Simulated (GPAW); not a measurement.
A run of GPAW 26.7.0:

Contents of run.py:

```python
from ase import Atoms
from ase.eos import EquationOfState
from ase.io import Trajectory
from ase.units import GPa
from gpaw import GPAW, PW

atoms = Atoms(['Pt', 'Pt', 'In', 'In', 'In'],
              cell=[[4.5722574068, 0.0, 0.0],
                    [-2.2861287034, 3.9596910669, 0.0],
                    [0.0, 0.0, 5.57637613]],
              scaled_positions=[[0.3333333333, 0.6666666667, 0.16282964],
                                [0.6666666667, 0.3333333333, 0.83717036],
                                [0.3333333333, 0.6666666667, 0.65032582],
                                [0.6666666667, 0.3333333333, 0.34967418],
                                [0.0, 0.0, 0.0]],
              pbc=True)

traj = Trajectory('eos.traj', 'w')
volumes, energies = [], []
for x in [0.94, 0.96, 0.98, 1.0, 1.02, 1.04, 1.06]:
    a = atoms.copy()
    a.set_cell(atoms.cell * x**(1 / 3), scale_atoms=True)
    calc = GPAW(mode=PW(600),
                xc='LDA',
                kpts={'size': (5, 5, 3), 'gamma': True},
                occupations={'name': 'fermi-dirac', 'width': 0.05},
                nbands=57,
                convergence={'density': 1e-05, 'energy': 1e-05},
                maxiter=150,
                txt=f'eos-{x:.2f}.txt')
    a.calc = calc
    energies.append(a.get_potential_energy(force_consistent=True))
    volumes.append(a.get_volume())
    p = -a.get_stress()[:3].mean() / GPa
    calc.write(f'eos-{x:.2f}.gpw')
    traj.write(a)
    print(f'{x:.2f} {volumes[-1]:10.4f} A^3 {energies[-1]:14.6f} eV {p:9.3f} GPa', flush=True)

v0, e0, B = EquationOfState(volumes, energies, eos='birchmurnaghan').fit()
print(f'V0 = {v0:.4f} A^3, E0 = {e0:.6f} eV, B0 = {B / GPa:.2f} GPa')
```

Potentials or basis: the program's PAW data sets (release 1.2.1) made for this functional, pw.

The run is started by

```bash
$ OMP_NUM_THREADS=1 python run.py
```

Hardware: 1 thread of Arm Neoverse V2 (shared host).

Problem. Estimate the wall time of this run.

Solution. Run time: 5.2 min on 1 thread of Arm Neoverse V2, on a shared host, peak memory 0.43 GiB. Counts: scf iterations 77, plane waves 3182, bands 57, k points 12.
